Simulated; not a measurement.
**CsBH$_{4}$: short molecular dynamics at 200 K**

Method: DFT PBE, scalar-relativistic, plane waves, PAW. Settings: plane waves to 420 eV, k-mesh 2×2×2 (shifted by 0.5, 0.5, 0.5 steps), Fermi–Dirac smearing 0.02 eV. The mesh is coarse. Spin–orbit coupling is left out, which matters for the heavy elements here. No spin polarisation.

18 atoms, starting at 1.00 times the perfect crystal's volume (space group F-43m, the cell as given, not relaxed at this level); Nosé–Hoover thermostat at 200 K, fixed cell; 76 steps of 0.5 fs. The run is short and not equilibrated.

First frame:

```
Cs B H
1.0
    -3.66599   -3.66599    0.00000
     0.00000    0.00000    7.33197
    -3.66599    7.33197   -3.66599
Cs B H
3 3 12
Direct
  0.00000 0.00000 0.00000
  0.33333 0.33333 0.66667
  0.66667 0.66667 0.33333
  0.00000 0.50000 0.00000
  0.33333 0.83333 0.66667
  0.66667 0.16667 0.33333
  0.80676 0.59662 0.00000
  0.14009 0.92995 0.66667
  0.47342 0.26329 0.33333
  0.93559 0.33896 0.87117
  0.26892 0.67230 0.53784
  0.60225 0.00563 0.20450
  0.19324 0.59662 0.00000
  0.52658 0.92995 0.66667
  0.85991 0.26329 0.33333
  0.06441 0.46779 0.12883
  0.39775 0.80113 0.79550
  0.73108 0.13446 0.46216
```

```
Mean temperature over the second half                                                                                                          : 97 K
Mean pressure over the second half (kinetic part included)                                                                                     : 0.5 GPa
Mean potential energy above the perfect crystal (as given, at volume ratio 1; its own run had another smearing, without effect beside its gap) : 13 meV/atom
Drift of the conserved energy over the run                                                                                                     : 0.054 meV/atom
Mean-square drift of B from first to last step (mean shift of all atoms removed)                                                               : 0.02 Å²
Mean-square drift of Cs from first to last step (mean shift of all atoms removed)                                                              : 0.01 Å²
Mean-square drift of H from first to last step (mean shift of all atoms removed)                                                               : 0.03 Å²
```

Pair distribution functions g(r), second half of the run, up to half the cell's height:

```
r (Å) B-H  H-H
 1.05   0.0  0.0
 1.15   4.0  0.0
 1.25  46.8  0.0
 1.35   0.0  0.0
 1.45   0.0  0.0
 1.55   0.0  0.0
 1.65   0.0  0.0
 1.75   0.0  0.0
 1.85   0.0  0.3
 1.95   0.0  6.1
 2.05   0.0  6.9
 2.15   0.0  1.2
 2.25   0.0  0.0
 2.35   0.0  0.0
```

Along the run (potential energy from its first value; pressure with the kinetic part):

| t (fs) | T (K) | ΔE_pot (meV/atom) | P (GPa) |
| --- | --- | --- | --- |
| 0.0 | 200 | 0.0 | 0.8 |
| 1.5 | 172 | 3.5 | 0.7 |
| 3.0 | 119 | 9.9 | 0.6 |
| 4.5 | 94 | 13.0 | 0.3 |
| 6.0 | 98 | 12.6 | 0.1 |
| 7.5 | 100 | 12.2 | 0.1 |
| 9.0 | 92 | 13.3 | 0.3 |
| 10.5 | 94 | 13.1 | 0.6 |
| 12.0 | 129 | 8.8 | 0.8 |
| 13.5 | 176 | 3.1 | 0.9 |
| 15.0 | 182 | 2.3 | 0.8 |
| 16.5 | 138 | 7.8 | 0.7 |
| 18.0 | 90 | 13.7 | 0.5 |
| 19.5 | 78 | 15.1 | 0.3 |
| 21.0 | 88 | 14.0 | 0.2 |
| 22.5 | 88 | 14.0 | 0.3 |
| 24.0 | 76 | 15.5 | 0.5 |
| 25.5 | 84 | 14.6 | 0.8 |
| 27.0 | 125 | 9.6 | 1.0 |
| 28.5 | 162 | 5.1 | 1.0 |
| 30.0 | 150 | 6.7 | 0.8 |
| 31.5 | 100 | 12.8 | 0.6 |
| 33.0 | 68 | 16.8 | 0.4 |
| 34.5 | 73 | 16.2 | 0.2 |
| 36.0 | 88 | 14.4 | 0.2 |
| 37.5 | 86 | 14.7 | 0.4 |

Wall-clock times with 18 atoms in the input: PBE single point, 1.7 s; PBE dynamics run, 64 s. They ran on 4 threads (processor not recorded). Launch command: `dft run input.yaml --threads 4 --pin off --max-ram 5120MiB --backend cpu --events-out ev --progress --plain --runs-dir out`. The times give a sense of scale, and aren't a controlled comparison. The program was a development build.
